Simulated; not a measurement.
Runs of the program on VRu. The structure is cubic, space group Pm-3m (No. 221). The conventional cell has a = 2.990 Å, b = 2.990 Å, c = 2.990 Å, α = 90.00°, β = 90.00°, γ = 90.00°. Ru (site symmetry m-3m) is surrounded by 8 V at 2.59 Å. V (site symmetry m-3m) is surrounded by 8 Ru at 2.59 Å.

```csv
task,level,spin,U,cutoff (eV),hubbard projectors,double counting,points for each segment of the path,gap on the mesh (eV),pressure (GPa),moment (μB)
single point,LDA+U,off,"Ru d U = 5 eV, V d U = 5 eV",420,ortho-atomic (the default),fll (the default),-,none,(b),-
single point,LDA+U,"collinear, ferrimagnetic start","Ru d U = 5 eV, V d U = 5 eV",420,ortho-atomic (the default),fll (the default),-,none,17.2,1.37
single point,LDA+U,"collinear, random start","Ru d U = 5 eV, V d U = 5 eV",420,ortho-atomic (the default),fll (the default),-,none,17.2,1.37
single point,LDA+U,"non-collinear, random start","Ru d U = 5 eV, V d U = 5 eV",420,ortho-atomic (the default),fll (the default),-,none,17.2,1.37
band structure,BLYP,"collinear, ferromagnetic start",-,420,-,-,14,none,13.4,0.00
band structure,PBEsol,"collinear, ferromagnetic start",-,420,-,-,14,none,(a),0.00
single point,LDA+U,"collinear, antiferromagnetic start","Ru d U = 5 eV, V d U = 5 eV",420,ortho-atomic (the default),fll (the default),-,none,17.2,1.37
band structure,revPBE,"collinear, ferromagnetic start",-,420,-,-,14,none,7.0,0.00
single point,LDA+U,"collinear, ferromagnetic start","Ru d U = 5 eV, V d U = 5 eV",420,ortho-atomic (the default),fll (the default),-,none,17.2,1.37
band structure,r2SCAN,"collinear, ferromagnetic start",-,500,-,-,14,none,1.3,0.74
band structure,RPBE,"collinear, ferromagnetic start",-,420,-,-,14,none,8.2,0.00
band structure,LDA,"collinear, ferromagnetic start",-,420,-,-,14,none,-11.3,0.00
```

Alike in all rows: potentials or basis built-in PAW; cell as given; k mesh 7 × 7 × 7; smearing fermi-dirac 0.05 eV.

Task: Fill in the values left out.

Result: (a) -5.2; (b) -1.5.

Caveats: the PAW data sets come from PBE, with cores solved anew for the run's functional, which leaves a small shift of forces and pressure; the starting moments weren't kept (some runs); the U is typed as a test and isn't derived for this compound (some runs); the magnetic or orbital state may not be the lowest (some runs); U without spin polarisation on a metal has little footing (some runs).

A k mesh can miss the band edges, and the runs leave out spin-orbit coupling on Ru.

A gap of «none» marks a metal or a gap under the smearing width.

Runs at the PBE level aren't shown here.

Wall times with 2 atoms in the input: LDA band structure, 2.6 s; LDA+U single point (6 runs), 1.1 to 40 s each; PBEsol band structure, 3.5 s; BLYP band structure, 3.6 s; revPBE band structure, 4.3 s; RPBE band structure, 4.5 s; r2SCAN band structure, 7.7 s. They ran on 2 threads of Arm Neoverse V2. Launch command: `dft run input.yaml --threads 2 --pin off --max-ram 5632MiB --backend cpu --events-out ev --progress --plain --runs-dir out`. This isn't a like-for-like benchmark. The hosts were shared with other jobs. The program was a development build.
